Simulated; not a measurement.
Input and command of a plane-wave DFT calculation:

```yaml
crystal:
  lattice:
    - [3.6971220901, 0.0, 0.0]
    - [-1.8485610451, 3.2018016509, 0.0]
    - [0.0, 0.0, 25.5654064105]
  atoms:
    - { symbol: S, position: [0.3333333333, 0.6666666667, 0.2933651779] }
    - { symbol: Zr, position: [0.6666666667, 0.3333333333, 0.3524036985] }
    - { symbol: S, position: [0.0, 0.0, 0.4114422191] }
    - { symbol: Zr, position: [0.3333333333, 0.6666666667, 0.4704807397] }
    - { symbol: S, position: [0.6666666667, 0.3333333333, 0.5295192603] }
    - { symbol: Zr, position: [0.0, 0.0, 0.5885577809] }
    - { symbol: S, position: [0.3333333333, 0.6666666667, 0.6475963015] }
    - { symbol: Zr, position: [0.6666666667, 0.3333333333, 0.7066348221] }
basis:
  ecutwfc: 420
kpoints:
  mp_grid: { grid: [12, 12, 1] }
hamiltonian:
  xc: pbe
scf:
  occupations: { method: gaussian, width: 0.1 }
output:
  forces: true
  stress: true
  eigenvalues: true
  write_density: true
  write_potential: true
  elf: true
  volumetric_format: npy
efield:
  axis: 3
  dipole_correction: true
  ramp_width: 0.04
```

```bash
dft run input.yaml --threads 1 --pin off --max-ram 2560MiB --backend cpu --events-out ev --progress --plain --runs-dir out
```

Processor: Intel(R) Xeon(R) Platinum 8259CL CPU @ 2.50GHz (Skylake/Cascade Lake), 1 thread, on a host shared with other jobs.

Problem. Estimate time, memory and problem size.

Solution. About 30 s on 1 thread of Intel(R) Xeon(R) Platinum 8259CL CPU @ 2.50GHz (Skylake/Cascade Lake), on a shared host, peak memory 0.6 GiB. It solves 44 bands at 19 k points (the mesh reduced by symmetry) with about 5953 plane waves, in 9 SCF iterations.
